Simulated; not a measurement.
CdTe: random displacements

Theory: DFT PBE, scalar-relativistic, plane waves, PAW. The runs took a 420 eV cutoff, a Γ-centred 4×4×4 mesh and Gaussian smearing (0.05 eV). Spin–orbit coupling is left out, which matters for the heavy elements here. No spin polarisation. Energies are free energies at this smearing, counted from the undisturbed cell; pressure is positive in compression.

Reference structure (as given, not relaxed at this level):

```yaml
crystal:
  lattice:
    - [6.41000, 0.00000, 0.00000]
    - [0.00000, -6.41000, 0.00000]
    - [0.00000, 0.00000, -6.41000]
  atoms:
    - { symbol: Cd, position: [0.00000, 0.50000, 0.50000] }
    - { symbol: Cd, position: [0.50000, 0.00000, 0.50000] }
    - { symbol: Cd, position: [0.50000, 0.50000, 0.00000] }
    - { symbol: Cd, position: [0.00000, 0.00000, 0.00000] }
    - { symbol: Te, position: [0.75000, 0.75000, 0.75000] }
    - { symbol: Te, position: [0.25000, 0.25000, 0.75000] }
    - { symbol: Te, position: [0.25000, 0.75000, 0.25000] }
    - { symbol: Te, position: [0.75000, 0.25000, 0.25000] }
```

The atoms are displaced (Å, in the unstrained cell):

```csv
atom,ux,uy,uz
Cd1,-0.061,0.018,0.009
Cd2,0.076,-0.007,0.039
Cd3,-0.007,-0.018,-0.028
Cd4,-0.088,0.043,0.026
Te5,0.044,-0.086,-0.002
Te6,-0.017,0.017,0.075
Te7,0.032,-0.033,-0.056
Te8,0.020,0.067,-0.064
```

Strain (Voigt, engineering shear): (-0.0054, -0.0127, 0.0083, 0.0167, -0.0156, -0.0012).

Problem. What are the energy change, the stress and the forces?

Solution. ΔE = 40.9 meV/atom; stress (xx, yy, zz, yz, xz, xy; compression positive) (5.14, 5.24, 5.01, -0.09, 0.33, -0.71) GPa; gap on the mesh 0.82 eV.
```csv
atom,Fx (eV/Å),Fy,Fz
Cd1,0.18,-0.17,-0.05
Cd2,-0.79,0.35,-0.55
Cd3,-0.08,0.27,0.20
Cd4,0.89,-0.37,-0.42
Te5,-0.51,0.92,0.17
Te6,0.28,-0.13,-0.60
Te7,-0.26,0.05,0.31
Te8,0.29,-0.91,0.94
```

Cost: 1 run of about 2 core-minutes, on Intel Xeon Processor @ 2.50GHz (Skylake/Cascade Lake) (shared hosts).